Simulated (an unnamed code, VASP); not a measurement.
Given: the input of a run of VASP 6.6.1 on AgI.

Contents of INCAR:

```
SYSTEM = AgI
PREC = Accurate
ENCUT = 520
EDIFF = 1E-7
ISMEAR = -1
SIGMA = 0.05
LREAL = .FALSE.
LASPH = .TRUE.
NELM = 60
ALGO = Normal
ISIF = 2
LWAVE = .FALSE.
LCHARG = .FALSE.
GGA = PE
NBANDS = 16
```

File KPOINTS:

```
Automatic mesh
0
G
  7 7 7
  0 0 0
```

The input POSCAR:

```
AgI
1.0
    3.8291267372      0.0000000000      0.0000000000
    0.0000000000      3.8291267372      0.0000000000
    0.0000000000      0.0000000000      3.8291267372
I Ag
1 1
Direct
    0.5000000000      0.5000000000      0.5000000000
    0.0000000000      0.0000000000      0.0000000000
```

Potentials or basis: VASP PAW PBE potentials, release 64 (I, Ag).

Launch:

```console
$ cat potpaw_PBE.64/I/POTCAR potpaw_PBE.64/Ag/POTCAR > POTCAR
$ mpirun -np 1 vasp_std > vasp.out
```

Q: Translate it to the unnamed code. Potentials there: unnamed-code PAW.

A: As run (the cutoff follows the program's own potentials):

input.yaml

```yaml
crystal:
  lattice:
    - [3.8291267372, 0.0, 0.0]
    - [0.0, 3.8291267372, 0.0]
    - [0.0, 0.0, 3.8291267372]
  atoms:
    - { symbol: I, position: [0.5, 0.5, 0.5] }
    - { symbol: Ag, position: [0.0, 0.0, 0.0] }
hamiltonian:
  xc: pbe
  pseudopotentials: { kind: paw }
kpoints:
  mp_grid: { grid: [7, 7, 7] }
scf:
  occupations: { method: fermi_dirac, width: 0.05 }
output:
  forces: true
  stress: true
  eigenvalues: true
```

Potentials or basis: unnamed-code PAW.

Run with:

```console
$ dft run input.yaml --threads 2 --pin off --max-ram 5120MiB --backend cpu --events-out ev --progress --plain --runs-dir out
```

Both were run:

|  | VASP | unnamed code | unnamed code less VASP |
| --- | --- | --- | --- |
| gap on the k mesh at the Fermi level (eV) | none | none | - |
| pressure (GPa) | 0.6 | 0.7 | +0.04 |

A gap of «none» marks a metal or a gap that the smearing closes. The two sets of potentials don't hold the same shells in valence.

The runs have no spin-orbit coupling, so splittings on I are missing.

Cost of the runs:

- unnamed code: 1.1 s of wall time on 2 threads of an Intel Xeon Platinum 8488C (Sapphire Rapids), started by `dft run input.yaml --threads 2 --pin off --max-ram 5120MiB --backend cpu --events-out ev --progress --plain --runs-dir out`.

Each run was timed once on a shared host, so it is rough. A time includes anything else that the run computed. The unnamed code was a development build.
